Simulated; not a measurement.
A sound run on LuNiC2 (Amm2), volume scaled by 1.04 (DFT, r2SCAN, PAW with the program's default frozen-core files, scalar-relativistic):

```yaml
crystal:
  lattice:
    - [3.4930729085, 0.0, 0.0]
    - [0.0, 2.2576887928, 2.9959114959]
    - [0.0, -2.2576887928, 2.9959114959]
  atoms:
    - { symbol: Lu, position: [0.0, 0.99823287, 0.99823287] }
    - { symbol: Ni, position: [0.5, 0.38890523, 0.38890523], spin: 1.5 }
    - { symbol: C, position: [0.5, 0.85307206, 0.54479085] }
    - { symbol: C, position: [0.5, 0.54479085, 0.85307206] }
magnetization:
  spin_polarized: true
kpoints:
  mp_grid: { grid: [8, 8, 8] }
scf:
  occupations: { method: fermi_dirac, width: 0.05 }
  lower_state_search: "off"
hamiltonian:
  xc: r2scan
  pseudopotentials: { kind: paw }
output:
  forces: true
  stress: true
  eigenvalues: true
  populations: true
```

It converged in 24 iterations. The moments died out: the run ends unmagnetised. Pressure -6.90 GPa.

The input is then changed, output keys apart:

```diff
+  mixing: { preconditioner: resta }
+basis:
+  ecutrho_ratio: 9
```

Question: What happens?

Answer: The calculation finished and met its thresholds. Free energy -21093.9726 eV against -21093.9726 eV, cell moment 0.00 μB, pressure -6.90 GPa. The change did no harm here: the energy is that of the sound run to 1 meV per atom.
```
Lu: projections on atomic orbitals take those of the free atom [Kr 4d10] 4f14 5s2 5p6 5d1 6s2, of charge +0.00 (hamiltonian.pseudopotentials.projection_atoms); the dataset's partial waves leave at most 5.1e-5 of an orbital's norm unspanned inside its sphere
Engine: dft
Pseudopotentials: kind: paw
Pseudopotential: Lu, paw, valence charge 25, recommended cutoff 500 eV (meta_gga), Lu.paw
Pseudopotential: Ni, paw, valence charge 18, recommended cutoff 500 eV (meta_gga), Ni.paw
Pseudopotential: C, paw, valence charge 4, recommended cutoff 500 eV (meta_gga), C.paw
Functional definition: r2SCAN
  parameter k0 = 0.174
  parameter k1 = 0.065
  parameter a1 = 4.9479
  exchange = r2scan_x(k0 = k0, k1 = k1, a1 = a1)
  correlation = r2scan_c
Crystal: 4 atoms, lattice volume = 47.253 Å³
Basis set: ecut = 500 eV, 1215 PW (Γ), exchange–correlation on 160×180×180 points (64 copies of the dense FFT grid, shifted against one another)
Bands: 32, of which v1, the nominal top of the filled ones, is band 26 counted from 1 (25 counted from 0)
Symmetry: 4 space group operations
Space group: Amm2 (ITA 38), of the structure as read, at distance tolerance 3.6e-5 Å
Magnetic group: BNS 38.187 (UNI 285), of the structure as read, at distance tolerance 3.6e-5 Å
[...]
--- Stress (GPa, compression-positive) ---
       -3.557205       0.000000       0.000000
        0.000000      -9.997424       0.000000
        0.000000       0.000000      -7.149975
  P = ⅓ Tr σ = -6.9015 GPa (-69.015 kbar)
--- Band table (eV; the first three rows and the last of 210) ---
  k-point 0 ↑: bands = ["-91.4704", "-50.5938", "-50.5268", "-50.0571", "-41.8468", "-11.9021", "-11.8464", "-11.8185", "-0.7901", "7.0522", "8.8159", "10.2972", "10.8357", "10.9378", "10.9632", "11.0126", "11.0427", "11.0665", "11.3228", "12.2531", "12.5859", "13.4902", "13.7767", "13.9644", "14.8017", "16.5637", "16.9966", "18.4472", "20.2664", "20.5197", "20.8047", "21.6354"]
  k-point 1 ↑: bands = ["-91.4703", "-50.5938", "-50.5268", "-50.0571", "-41.8462", "-11.8996", "-11.8617", "-11.8268", "-0.6974", "6.8034", "8.9712", "10.4095", "10.8224", "10.9356", "10.9705", "11.0123", "11.0421", "11.0662", "11.3648", "12.1266", "12.6683", "13.5289", "13.5579", "13.7922", "14.6584", "16.6811", "17.3314", "18.3714", "20.2211", "20.4658", "20.9385", "21.9842"]
  k-point 2 ↑: bands = ["-91.4703", "-50.5939", "-50.5270", "-50.0570", "-41.8448", "-11.9150", "-11.8938", "-11.8299", "-0.4623", "6.2949", "9.3017", "10.5952", "10.7870", "10.9360", "10.9912", "11.0098", "11.0429", "11.0681", "11.4506", "11.8520", "12.7506", "12.9322", "13.5812", "13.8702", "14.4522", "16.6826", "18.0948", "18.1508", "20.4234", "20.4302", "21.1341", "21.7725"]
  k-point 104 ↓: bands = ["-91.4702", "-50.5941", "-50.5275", "-50.0586", "-41.8306", "-12.1430", "-11.9366", "-11.8923", "0.1564", "7.1595", "8.4213", "10.0385", "10.4389", "10.9824", "11.0087", "11.0119", "11.0140", "11.0161", "11.0482", "11.0715", "12.3846", "12.7703", "13.7926", "14.5237", "14.5315", "15.3609", "17.9167", "20.6924", "21.8293", "22.1716", "22.3297", "22.8533"]
--- Löwdin populations: 4 sites ---
  site symbol       q [e]    m [muB]
     0     Lu     24.4444    -0.0000
     1     Ni     17.2771    -0.0000
     2      C      4.5379     0.0000
     3      C      4.5379     0.0000
  spilling = 0.003976 (of n_electrons = 51.000000)
```

Of two timed runs behind this (inputs of 4 atoms), the shorter took 1.9 min of wall time and the longer 2.9 min, on 2 threads of Arm Neoverse V2. Launch command: `dft run input.yaml --threads 2 --pin off --max-ram 6144MiB --backend cpu --events-out ev --progress --plain --runs-dir out`. The hosts were shared, and the program was a development build.
